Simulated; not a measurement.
## Al$_{3}$Ru$_{2}$: a faulty run and its cure

Someone meant to compute Al$_{3}$Ru$_{2}$ with r2SCAN, plane waves and PAW and wrote this input.

```yaml
crystal:
  lattice:
    - [-1.538900875, 1.538900875, 7.14310203]
    - [1.538900875, -1.538900875, 7.14310203]
    - [1.538900875, 1.538900875, -7.14310203]
  atoms:
    - { symbol: Al, position: [0.0, 0.0, 0.0] }
    - { symbol: Al, position: [0.80618462, 0.80618462, 0.0] }
    - { symbol: Al, position: [0.60586857, 0.60586857, 0.0] }
    - { symbol: Ru, position: [0.19381538, 0.19381538, 0.0] }
    - { symbol: Ru, position: [0.39413143, 0.39413143, 0.0] }
basis:
  ecutwfc: 500
kpoints:
  mp_grid: { grid: [16, 16, 16] }
hamiltonian:
  xc: r2scan
scf:
  occupations: { method: gaussian, width: 0.1 }
  max_iter: 62
output:
  forces: true
  stress: true
  eigenvalues: true
```

Command:

```bash
dft run input.yaml --threads 1 --pin off --max-ram 2560MiB --backend cpu --events-out ev --progress --plain --runs-dir out
```

Output, shortened (HF is the Harris–Foulkes energy, dr2 the density residual in eV):

```text
Pseudopotential: Al, paw, valence charge 3, recommended cutoff 500 eV (meta_gga)
Pseudopotential: Ru, paw, valence charge 16, recommended cutoff 500 eV (meta_gga)
Crystal: 5 atoms, lattice volume = 67.666 Å³
Basis set: ecut = 500 eV, 1735 PW (Γ), FFT grids on a1+a3, a2+a3, a3, exchange–correlation on 96×96×240 points (64 copies of the dense FFT grid, shifted against one another)
Bands: 26, of which v1, the nominal top of the filled ones, is band 21 counted from 1 (20 counted from 0)
Symmetry: 8 space group operations
Space group: I4mm (ITA 107), of the structure as read, at distance tolerance 4.1e-5 Å
k-points: 349 of 4096 (time reversal used)
PAW frozen core: Al, regenerated for the run's functional (the file was generated under x = pbe(κ = 0.804, μ = 0.2195), c = pbe(β = 0.0667))
PAW frozen core: Ru, regenerated for the run's functional (the file was generated under x = pbe(κ = 0.804, μ = 0.2195), c = pbe(β = 0.0667))
Initial density: superposition of atomic densities, corrected by the library's trained network
SCF iter   1: HF=-13406.091005 eV  Δρ=9.12e-3  dr2=6.37e-2  dr2_τ=6.10e-2
SCF iter   2: HF=-13406.131220 eV  Δρ=5.69e-3  dr2=1.66e-2  dr2_τ=1.17e-3
SCF iter   3: HF=-13406.128023 eV  Δρ=1.86e-3  dr2=4.13e-3  dr2_τ=4.23e-4
SCF iter   4: HF=-13406.127285 eV  Δρ=7.12e-4  dr2=3.95e-4  dr2_τ=5.89e-5
SCF iter   5: HF=-13406.127236 eV  Δρ=3.87e-4  dr2=2.02e-4  dr2_τ=1.97e-5
SCF iter   6: HF=-13406.127218 eV  Δρ=1.85e-4  dr2=4.99e-5  dr2_τ=4.54e-7
SCF iter   7: HF=-13406.127209 eV  Δρ=5.44e-5  dr2=4.49e-6  dr2_τ=5.81e-8
SCF iter   8: F=-13406.127209 eV  HF=-13406.127209 eV  Δρ=6.58e-6  dr2=4.29e-8  dr2_τ=6.68e-9
SCF 1 converged in 8 iterations: F = -13406.127209 eV  dr2 = 4.29e-8
SCF converged after 8 iterations
Free energy (F): -13406.127209 eV
E sigma→0 (E₀):  -13406.122812 eV
Entropy (-TS):   -0.008793 eV (-1.759 meV/atom)
Fermi energy:    14.647419 eV
--- Forces (eV/Å), atoms counted from 1 ---
  atom   1  Al    -0.00000000     0.00000000    -1.51022268
  atom   2  Al    -0.00000000    -0.00000000    -1.38152373
  atom   3  Al     0.00000000     0.00000000     0.70489735
  atom   4  Ru     0.00000000     0.00000000    -0.53461184
  atom   5  Ru    -0.00000000     0.00000000     2.72135575
--- Stress (GPa, compression-positive) ---
        0.996737      -0.000000      -0.000000
       -0.000000       0.996737       0.000000
       -0.000000      -0.000000      -0.366911
  P = ⅓ Tr σ = 0.5422 GPa (5.422 kbar)
```

Problem. Which fault does the input hold?
A. A key that the program doesn't know
B. Two atoms' positions swapped
C. A smearing wider than the gap allows
D. An unconverged density accepted at the iteration limit
E. One k-point for a metal

Solution. B. Two unlike atoms sit on each other's sites. The cure is the atoms on their own sites.

The change to the input (which also takes the iteration limit of the reference run):

```diff
 crystal:
   atoms:
-    - { symbol: Al, position: [0.60586857, 0.60586857, 0.0] }
-    - { symbol: Ru, position: [0.19381538, 0.19381538, 0.0] }
+    - { symbol: Al, position: [0.19381538, 0.19381538, 0.0] }
+    - { symbol: Ru, position: [0.60586857, 0.60586857, 0.0] }
 scf:
-  max_iter: 62
```

With the mended input the run converges and gives a pressure of -0.22 GPa, a largest force of 0.009 eV/Å, no gap. The faulty run's energy lay 72.1 meV per atom higher.

Time of the mended run: 76 s on 1 thread of Intel(R) Xeon(R) Platinum 8259CL CPU @ 2.50GHz (Skylake/Cascade Lake), on a shared host, peak memory 0.96 GiB.